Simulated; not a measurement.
# LaMg: pressure and energy above given cell against volume ratio

Results calculated with an electronic-structure code, not measured. Plane-wave density functional theory, PAW datasets, Gaussian smearing 0.05 eV: equation of state, the given zero-pressure cell scaled in volume with shape and atoms relaxed.

The cell before it is scaled or strained:
```
cell vectors (Å)
   5.5996     0.0000     0.0000
   0.0000     3.9781     0.0000
   0.0000     0.0000     5.6004
atoms (fractions of the cell vectors)
La  0.75000  0.00000  0.75020
La  0.25000  0.00000  0.24980
Mg  0.25000  0.50000  0.74950
Mg  0.75000  0.50000  0.25050
```

Settings of every row: functional r2SCAN; exact exchange fraction 0; fraction rule fixed; exchange screening 0 Å⁻¹; dispersion D4; spin treatment none; moment partition spheres; spin axis none; wave cutoff 500 eV; k mesh 6x8x6.

Atom hubbard u: 0 on all atoms.

Limits: no spin-orbit coupling, which matters for these elements; the cell comes from a prototype or a list of computed structures and needn't be the stable phase.

```csv
row,volume ratio,V (Å³/atom),pressure (GPa),energy above given cell (meV per atom)
1,0.96,29.941,1.52,5.81
2,0.98,30.565,?,?
3,1,31.188,0,0
4,1.02,31.812,-0.68,1.34
5,1.04,32.436,-1.29,5.21
```

Question: what pressure and energy above given cell should row 2 give?

Worked fit of pressure. Take u = (V_r/V)^(2/3) − 1 with V_r = 31.5 Å³ an atom, which is twice the finite (Eulerian) strain; such expansions in the strain, on which the Birch-Murnaghan equation of state is built, carry the rest volume and the bulk modulus. The shown rows have u = 0.03442, 0.00666, -0.00655, -0.01933. Least squares give pressure = −0.346 + 50.83 × u + 99.2 × u² GPa; a straight line predicts inner rows, each left out in turn, worse (root mean square 0.043 against 0.0099 GPa). The rows lie off it by 0.00, 0.00, -0.01, 0.00. The pressure vanishes at u = 0.0067, or V = 31.19 Å³ an atom, and there the bulk modulus with shape and atoms relaxed is B = −V dP/dV = (2/3)(1 + u) dP/du = 35 GPa. The withheld row has u = 0.02029, so the fit gives −0.346 + 50.83 × (0.02029) + 99.2 × (0.02029)² = 0.73 GPa.

The calculation gave 0.73 GPa. The fit meets it to the printed digit.

Worked fit of energy above given cell. Take u = (V_r/V)^(2/3) − 1 with V_r = 31.5 Å³ an atom, which is twice the finite (Eulerian) strain; such expansions in the strain, on which the Birch-Murnaghan equation of state is built, carry the rest volume and the bulk modulus. The shown rows have u = 0.03442, 0.00666, -0.00655, -0.01933. Least squares give energy above given cell = 0.344 − 103.91 × u + 7633.4 × u² meV per atom; a straight line predicts inner rows, each left out in turn, worse (root mean square 3.4 against 0.025 meV per atom). The rows lie off it by 0.00, 0.01, -0.01, 0.01. Its lowest point lies at u = 0.0068, or V = 31.18 Å³ an atom, and the curvature there gives the bulk modulus with shape and atoms relaxed, B = (4/9)(1 + u)² E″(u)/V = 35.3 GPa. The withheld row has u = 0.02029, so the fit gives 0.344 − 103.91 × (0.02029) + 7633.4 × (0.02029)² = 1.38 meV per atom.

The calculation gave 1.42 meV per atom. The fit lies 0.04 meV per atom (2.8 % of the value, 0.69 % of the column's range) below it; its largest miss of a shown row is 0.01 meV per atom.

Time and hardware: 5 of the runs behind this (inputs of 4 atoms) took 17 to 21 s of wall time each (median 20 s), on 4 threads of Intel Xeon Platinum 8488C (Sapphire Rapids). Launch command: `dft run input.yaml --threads 4 --pin off --max-ram 6144MiB --backend cpu --events-out ev --progress --plain --runs-dir out`. The hosts were shared, so the times are rough. The program was a development build.
